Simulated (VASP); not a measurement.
# HgSe (P3_221) in VASP: notebook

The runs below take HgSe through single point, with PBE.

Program: VASP 6.6.1. These are calculated values, not measurements. Logs are shortened: lines on timing, memory, paths and dates and some standing lists are left out, and cuts for length are marked.

## 1. The structure

The structure is trigonal, space group P3_221 (No. 154). The conventional cell has a = 4.300 Å, b = 4.300 Å, c = 9.806 Å, α = 90.00°, β = 90.00°, γ = 120.00°. Around Hg (site symmetry 2) lie 2 Se at 2.52 Å. Around Se (site symmetry 2) lie 2 Hg at 2.52 Å.

Measurements of this composition are mostly on another form, of space group No. 216.

## 2. Single point, PBE

Input file INCAR:

```
PREC = Accurate ; ENCUT = 520
EDIFF = 1E-7 ; ISMEAR = 0
SIGMA = 0.01 ; LREAL = False
LASPH = True ; NELM = 100
ALGO = Fast ; ISIF = 2
LWAVE = False ; LCHARG = False
GGA = PE ; NBANDS = 36
```

Input file KPOINTS:

```
regular mesh
0
Gamma
  6 6 2
```

Input file POSCAR:

```
HgSe
1.0
    3.7237613687     -2.1499193293      0.0013340183
    3.7237613687      2.1499193293      0.0013340183
   -0.0035577993      0.0000000000      9.8056427788
Hg Se
3 3
Direct
    0.3016483889      0.6983516111      0.0000000000
   -0.0001703782      0.3019863219      0.6666672249
    0.6980136781      1.0001703782      0.3333327751
    0.4864270777      0.5135729223      0.5000000000
    0.9998316355      0.4867658921      0.1666664304
    0.5132341079      0.0001683645      0.8333335696
```

Potentials or basis: VASP PAW PBE potentials, release 64 (Hg, Se).

Started as:

```console
$ cat potpaw_PBE.64/Hg/POTCAR potpaw_PBE.64/Se/POTCAR > POTCAR
$ mpirun -np 1 vasp_std > vasp.out
```

OUTCAR:

```text
PREC = Accurate
   ENCUT = 520
   EDIFF = 1E-7
   ISMEAR = 0
   LREAL = False
   LASPH = True
   NELM = 100
   ISIF = 2
   GGA = PE

 ion  position               nearest neighbor table
   1  0.302  0.698  0.000-   5 2.52   6 2.52   5 3.13   6 3.13
   2  1.000  0.302  0.667-   4 2.52   6 2.52   6 3.13   4 3.13
   3  0.698  0.000  0.333-   4 2.52   5 2.52   5 3.13   4 3.13
   4  0.486  0.514  0.500-   2 2.52   3 2.52   3 3.13   2 3.13
   5  1.000  0.487  0.167-   3 2.52   1 2.52   3 3.13   1 3.13
   6  0.513  0.000  0.833-   2 2.52   1 2.52   2 3.13   1 3.13

  LATTYP: Found a hexagonal cell.
 ALAT       =     4.2998318145
 C/A-ratio  =     2.2804713875

  Lattice vectors:

 A1 = (  -3.7237613687,  -2.1499193293,  -0.0013340183)
 A2 = (   3.7237613687,  -2.1499193293,   0.0013340183)
 A3 = (  -0.0035577993,   0.0000000000,   9.8056427788)

Analysis of symmetry for initial positions (statically):
=====================================================================
 Subroutine PRICEL returns:
 Original cell was already a primitive cell.

 Routine SETGRP: Setting up the symmetry group for a
 hexagonal supercell.

 Subroutine GETGRP returns: Found  6 space group operations
 (whereof  2 operations were pure point group operations)
 out of a pool of 24 trial point group operations.

The static configuration has the point symmetry C_2 .
 The point group associated with its full space group is D_3 .

Analysis of symmetry for dynamics (positions and initial velocities):
=====================================================================
 Subroutine PRICEL returns:
 Original cell was already a primitive cell.

 Routine SETGRP: Setting up the symmetry group for a
 hexagonal supercell.

 Subroutine GETGRP returns: Found  6 space group operations
 (whereof  2 operations were pure point group operations)
 out of a pool of 24 trial point group operations.

The dynamic configuration has the point symmetry C_2 .
 The point group associated with its full space group is D_3 .

 Subroutine INISYM returns: Found  6 space group operations
 (whereof  2 operations are pure point group operations),
 and found     1 'primitive' translations

----------------------------------------------------------------------------------------

                                     Primitive cell

  volume of cell :     157.0038

  direct lattice vectors                    reciprocal lattice vectors
     3.723761369 -2.149919329  0.001334018     0.134272819 -0.232566866  0.000048718
     3.723761369  2.149919329  0.001334018     0.134272819  0.232566866  0.000048718
    -0.003557799  0.000000000  9.805642779    -0.000036535  0.000000000  0.101982082

  length of vectors
     4.299831815  4.299831815  9.805643424     0.268545228  0.268545228  0.101982089

  position of ions in fractional coordinates (direct lattice)
     0.301648389  0.698351611  0.000000000
     0.999829622  0.301986322  0.666667225
     0.698013678  0.000170378  0.333332775
     0.486427078  0.513572922  0.500000000
     0.999831636  0.486765892  0.166666430
     0.513234108  0.000168364  0.833333570

  ion indices of the primitive-cell ions
   primitive index   ion index
                 1           1
                 2           2
                 3           3
                 4           4
                 5           5
                 6           6

----------------------------------------------------------------------------------------

 KPOINTS: regular mesh

Automatic generation of k-mesh.
 Grid dimensions read from file:
 generate k-points for:    6    6    2

 Generating k-lattice:

  Cartesian coordinates                     Fractional coordinates (reciprocal lattice)
     0.022378803 -0.038761144  0.000008120     0.166666667  0.000000000  0.000000000
     0.022378803  0.038761144  0.000008120     0.000000000  0.166666667  0.000000000
    -0.000018267  0.000000000  0.050991041     0.000000000  0.000000000  0.500000000

  Length of vectors
     0.044757538  0.044757538  0.050991044

  Shift w.r.t. Gamma in fractional coordinates (k-lattice)
     0.000000000  0.000000000  0.000000000

 Subroutine IBZKPT returns following result:
 ===========================================

 Found     14 irreducible k-points:

 Following reciprocal coordinates:
            Coordinates               Weight
  0.000000  0.000000  0.000000      1.000000
  0.166667 -0.000000 -0.000000      6.000000
  0.333333 -0.000000 -0.000000      6.000000
  0.500000 -0.000000  0.000000      3.000000
  0.333333  0.166667  0.000000      6.000000
  0.500000  0.166667 -0.000000     12.000000
 -0.333333  0.333333  0.000000      2.000000
  0.000000  0.000000  0.500000      1.000000
  0.166667 -0.000000  0.500000      6.000000
  0.333333 -0.000000  0.500000      6.000000
  0.500000  0.000000  0.500000      3.000000
  0.333333  0.166667  0.500000      6.000000
  0.500000  0.166667  0.500000     12.000000
 -0.333333  0.333333  0.500000      2.000000
   k-points           NKPTS =     14   k-points in BZ     NKDIM =     14   number of bands    NBANDS=     36
   number of dos      NEDOS =    301   number of ions     NIONS =      6
   total plane-waves  NPLWV =  81920
   dimension x,y,z NGX =    32 NGY =   32 NGZ =   80
   dimension x,y,z NGXF=    64 NGYF=   64 NGZF=  160
   ions per type =               3   3
   NGX,Y,Z   is equivalent  to a cutoff of  12.37, 12.37, 13.56 a.u.
   NGXF,Y,Z  is equivalent  to a cutoff of  24.74, 24.74, 27.13 a.u.
 SYSTEM =  unknown system
   PREC   = accura    normal or accurate (medium, high low for compatibility)
   ISTART =      0    job   : 0-new  1-cont  2-samecut
   ICHARG =      2    charge: 1-file 2-atom 10-const
   ISPIN  =      1    spin polarized calculation?
   LNONCOLLINEAR =      F non collinear calculations
   LSORBIT =      F    spin-orbit coupling
   LASPH  =      T    aspherical Exc in radial PAW
   ENCUT  =  520.0 eV  38.22 Ry    6.18 a.u.   7.99  7.99 18.23*2*pi/ulx,y,z
   NELM   =    100;   NELMIN=  2; NELMDL= -5     # of ELM steps
   EDIFF  = 0.1E-06   stopping-criterion for ELM
   LREAL  =      F    real-space projection
   EDIFFG = 0.1E-05   stopping-criterion for IOM
   NSW    =      0    number of steps for IOM
   IBRION =     -1    ionic relax: 0-MD 1-quasi-New 2-CG
   NFREE  =      0    steps in history (QN), initial steepest desc. (CG)
   ISIF   =      2    stress and relaxation
   ISYM   =      2    0-nonsym 1-usesym 2-fastsym
   POTIM  = 0.5000    time-step for ionic-motion
   TEBEG  =    0.0;   TEEND  =   0.0 temperature during run
   PSTRESS=    0.0 pullay stress
   NELECT =      54.0000    total number of electrons
   NUPDOWN=      -1.0000    fix difference up-down
   EMIN   =  10.00;   EMAX   =-10.00  energy-range for DOS
   EFERMI =   0.00;   METHOD = LEGACY
   ISMEAR =     0;   SIGMA  =   0.01  broadening in eV -4-tet -1-fermi 0-gaus
   EFERMI_NEDOS =   21; number of points for ismear=-14 and -15
   IALGO  =     68    algorithm
   IMIX   =      4    mixing-type and parameters
     AMIX     =   0.40;   BMIX     =  1.00
     AMIX_MAG =   1.60;   BMIX_MAG =  1.00
  volume/ion in A,a.u.               =      26.17       176.59
  Fermi-wavevector in a.u.,A,eV,Ry     =   1.147016  2.167545 17.900438  1.315645
  Thomas-Fermi vector in A             =   2.283698
   LORBIT       =      0    0 simple, 1 ext, 2 COOP (PROOUT), +10 PAW based schemes
   GGA     = PE    functional components
   LHFCALC =     F    Hartree Fock is set to
   AEXX    =    0.0000 exact exchange contribution
   IVDW    =     0    specifies the selected vdW correction
   LEPSILON=     F    determine dielectric tensor
   LRPA    =     F    only Hartree local field effects (RPA)
 non-spin polarized calculation
 RMM-DIIS sequential band-by-band and
 Gauss-broadening in eV      SIGMA  =   0.01
  energy-cutoff  :      520.00
  volume of cell :      157.00
 maximum number of plane-waves:      4248
   NGX = 15   NGY = 15   NGZ = 37

 number of electron      54.0000001 magnetization

 Free energy of the ion-electron system (eV)
  ---------------------------------------------------
  ext. energy  EPLUGINS =         0.00000000
  ---------------------------------------------------
  free energy    TOTEN  =       -11.94486577 eV

  energy without entropy =      -11.94486577  energy(sigma->0) =      -11.94486577

 E-fermi :   2.1493     XC(G=0):  -9.5962

 val. band max:        2.0439926469   @ k =   0.0000   0.0000   0.5000
 cond. band min:       2.8865661640   @ k =   0.0000   0.0000   0.0000
 fundamental gap:      0.8425735170
 Fermi energy:         2.1492909539

 k-point     1 :       0.0000    0.0000    0.0000
  band No.  band energies     occupation
      1     -11.3526      2.00000
      2     -10.5587      2.00000
      3     -10.5585      2.00000
      4      -5.1737      2.00000
      5      -5.1735      2.00000
      6      -4.8293      2.00000
[... 28 lines left out ...]
     35       7.9538      0.00000
     36       8.8335      0.00000

 k-point     2 :       0.1667   -0.0000   -0.0000
  band No.  band energies     occupation
      1     -11.2287      2.00000
      2     -10.5416      2.00000
      3     -10.5107      2.00000
      4      -5.2105      2.00000
      5      -5.1867      2.00000
      6      -4.7910      2.00000
[... 28 lines left out ...]
     35       8.0717      0.00000
     36       8.6342      0.00000

 k-point     3 :       0.3333   -0.0000   -0.0000
  band No.  band energies     occupation
      1     -10.9454      2.00000
      2     -10.5254      2.00000
      3     -10.4105      2.00000
      4      -5.2054      2.00000
      5      -5.1504      2.00000
      6      -4.7789      2.00000
[... 28 lines left out ...]
     35       8.5895      0.00000
     36       8.8669      0.00000

 k-point     4 :       0.5000   -0.0000    0.0000
  band No.  band energies     occupation
      1     -10.7663      2.00000
      2     -10.5412      2.00000
      3     -10.3602      2.00000
      4      -5.1715      2.00000
      5      -5.1042      2.00000
      6      -4.8004      2.00000
[... 28 lines left out ...]
     35       8.6524      0.00000
     36       9.0798      0.00000

 k-point     5 :       0.3333    0.1667    0.0000
  band No.  band energies     occupation
      1     -11.0233      2.00000
      2     -10.5109      2.00000
      3     -10.4512      2.00000
      4      -5.2117      2.00000
      5      -5.1714      2.00000
      6      -4.6954      2.00000
[... 265 lines left out ...]
 k-point    12 :       0.3333    0.1667    0.5000
  band No.  band energies     occupation
      1     -10.8803      2.00000
      2     -10.8339      2.00000
      3     -10.2633      2.00000
      4      -5.4799      2.00000
      5      -4.8305      2.00000
      6      -4.7196      2.00000
[... 28 lines left out ...]
     35       8.6099      0.00000
     36       8.9854      0.00000

 k-point    13 :       0.5000    0.1667    0.5000
  band No.  band energies     occupation
      1     -10.7179      2.00000
      2     -10.6281      2.00000
      3     -10.3240      2.00000
      4      -5.4327      2.00000
      5      -4.7891      2.00000
      6      -4.7430      2.00000
[... 28 lines left out ...]
     35       8.4134      0.00000
     36       9.1089      0.00000

 k-point    14 :      -0.3333    0.3333    0.5000
  band No.  band energies     occupation
      1     -10.6054      2.00000
      2     -10.6052      2.00000
      3     -10.3546      2.00000
      4      -5.4170      2.00000
      5      -4.7042      2.00000
      6      -4.7042      2.00000
[... 28 lines left out ...]
     35       8.8850      0.00000
     36       8.8851      0.00000

------------------------ aborting loop because EDIFF is reached ----------------------------------------

  FORCE on cell =-STRESS in cart. coord.  units (eV):
  Direction    XX          YY          ZZ          XY          YZ          ZX
  --------------------------------------------------------------------------------------
  -------------------------------------------------------------------------------------
  Total        3.1908267      3.1908402      3.3911010      0.0000000     -0.0000000     -0.0000873
  in kB       32.5614449     32.5615827     34.6051856      0.0000000     -0.0000000     -0.0008909
  external PRESSURE =      33.2427377 kB  Pullay stress =       0.0000000 kB

 VOLUME and BASIS-vectors are now :
 -----------------------------------------------------------------------------
  energy-cutoff  :      520.00
  volume of cell :      157.00
      direct lattice vectors                 reciprocal lattice vectors
     3.723761369 -2.149919329  0.001334018     0.134272819 -0.232566866  0.000048718
     3.723761369  2.149919329  0.001334018     0.134272819  0.232566866  0.000048718
    -0.003557799  0.000000000  9.805642779    -0.000036535  0.000000000  0.101982082

 POSITION                                       TOTAL-FORCE (eV/Angst)
 -----------------------------------------------------------------------------------
      3.72376      0.85288      0.00133        -0.000000     -0.040286     -0.000000
      4.84528     -1.50031      6.53884         0.034889      0.020143      0.000012
      2.59868     -1.50031      3.26947        -0.034889      0.020143     -0.000012
      3.72198      0.05836      4.90416        -0.000000      0.233215      0.000000
      5.53514     -1.10305      1.63625        -0.201969     -0.116607     -0.000072
      1.90882     -1.10305      8.17206         0.201969     -0.116607      0.000072
 -----------------------------------------------------------------------------------
    total drift:                               -0.002367     -0.002503      0.000002

  FREE ENERGIE OF THE ION-ELECTRON SYSTEM (eV)
  ---------------------------------------------------
  free  energy   TOTEN  =       -11.9448657744 eV

  energy  without entropy=      -11.9448657744  energy(sigma->0) =      -11.94486577
```

It took 71 s on 1 thread of Intel Xeon Platinum 8488C (Sapphire Rapids), shared host; peak memory 0.3 GiB.

What came out:

```
Free energy            : -11.9449 eV
Pressure               : 3.3 GPa
Largest force          : 0.233 eV/Å
Band gap on the k mesh : 0.84 eV, indirect (least direct gap 0.88 eV)
```

Forces in eV/Å, atoms in the order of the input:
```
Hg   0.000 -0.040  0.000
Hg   0.035  0.020  0.000
Hg  -0.035  0.020  0.000
Se   0.000  0.233  0.000
Se  -0.202 -0.117  0.000
Se   0.202 -0.117  0.000
```

Stress tensor (GPa, compression positive):
```
3.26 0.00 0.00
0.00 3.26 0.00
0.00 0.00 3.46
```

Caveat: spin-orbit coupling is left out, which moves the levels of the heavy elements. PBE gaps usually lie below the measured ones, often by a third to a half.

## 3. Single point, PBE

Input file INCAR:

```
SYSTEM = HgSe
  PREC = Accurate
  ENCUT = 520
  EDIFF = 1E-6
  ISMEAR = -1
  SIGMA = 0.05
  LREAL = .FALSE.
  LASPH = .TRUE.
  NELM = 100
  ALGO = Fast
  ISIF = 2
  LWAVE = .FALSE.
  LCHARG = .FALSE.
  GGA = PE
  NBANDS = 36
```

Input file KPOINTS:

```
regular mesh
0
G
  6 6 2
  0 0 0
```

POSCAR is that of step 2.

Potentials or basis: VASP PAW PBE potentials, release 64 (Hg, Se).

Started as:

```console
$ cat potpaw_PBE.64/Hg/POTCAR potpaw_PBE.64/Se/POTCAR > POTCAR
$ mpirun -np 1 vasp_std > vasp.out
```

Run time: 47 s. Hardware: 1 thread of Intel Xeon Platinum 8488C (Sapphire Rapids), shared host; peak memory 0.3 GiB.

Results (log left out):

- Free energy: -11.9449 eV
- Pressure: 3.3 GPa
- Largest force: 0.234 eV/Å
- Band gap on the k mesh: 0.84 eV, indirect (least direct gap 0.88 eV)

Forces in eV/Å, atoms in the order of the input:
```
Hg   0.000 -0.040  0.000
Hg   0.035  0.020  0.000
Hg  -0.035  0.020  0.000
Se   0.000  0.234  0.000
Se  -0.202 -0.117  0.000
Se   0.202 -0.117  0.000
```

Stress tensor (GPa, compression positive):
```
3.26 0.00 0.00
0.00 3.26 0.00
0.00 0.00 3.46
```

Levels at points of the mesh, in eV from the valence-band top:
```csv
k point,band 24,band 25,band 26,band 27,band 28,band 29,band 30,band 31
"(0.00, 0.00, 0.00)",-1.31,-0.29,-0.04,-0.04,0.84,2.77,2.77,4.35
"(0.50, 0.00, 0.00)",-2.06,-1.23,-0.86,-0.70,1.19,2.33,2.50,3.24
"(0.00, 0.00, 0.50)",-1.25,-0.07,-0.07,0.00,1.73,1.73,2.64,4.02
"(0.50, 0.00, 0.50)",-1.87,-1.82,-0.85,-0.69,1.44,2.10,2.86,3.61
```

Caveat: spin-orbit coupling is left out, which moves the levels of the heavy elements. A k mesh can miss the band edges.
